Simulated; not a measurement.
# CSO: the effect of functional

Crystal: CSO.

```
CELL_PARAMETERS angstrom
2.58326 -3.60351 0.00000
2.58326 3.60351 0.00000
-0.92474 0.00000 4.11383
ATOMIC_POSITIONS crystal
S 0.31168 0.31168 0.99850
O 0.78374 0.78374 0.43643
C 0.58039 0.58039 0.24835
```

The cell comes from a database or a generator and needn't be the stable form of this composition.

The cell isn't the ideal one: volume scaled by 0.98.

Alike in all runs:

| Quantity | Value |
| --- | --- |
| Program | unnamed code |
| Task | single point |
| Potentials or basis | all-electron LAPW, scalar-relativistic |
| Basis error allowed | 0.002 eV/atom |
| k mesh | 7 × 7 × 7 |
| Occupations | fermi-dirac, width 0.05 eV |
| Spin | no spin polarisation |

Task: One run gave: gap on the mesh 4.83 eV; pressure -1.0 GPa; largest force 0.99 eV/Å. Which functional did it use?
A. r2SCAN
B. PBEsol
C. LDA

Result: C.

```tsv
functional	cutoff	gap on the mesh (eV)	pressure (GPa)	largest force (eV/Å)
LDA	800 eV (chosen from the basis error)	4.83	-1.0	0.99
PBEsol	797 eV (chosen from the basis error)	4.95	0.6	0.79
r2SCAN	796 eV (chosen from the basis error)	5.42	-0.5	1.28
```

Caveats: an odd mesh through Γ misses points on the zone boundary, where band edges often lie; forces of over 1 eV/Å show positions far from the minimum, so gaps and moduli don't describe the material at rest (some runs).

Wall times with 3 atoms in the input: PBEsol single point, 2.2 min on 2 threads of Arm Neoverse V1; LDA single point, 2.3 min on 2 threads of Arm Neoverse V2; r2SCAN single point, 2.6 min on 2 threads of Arm Neoverse V2. The times give a sense of scale, and aren't a controlled comparison. The hosts were shared with other jobs. The program was a development build.
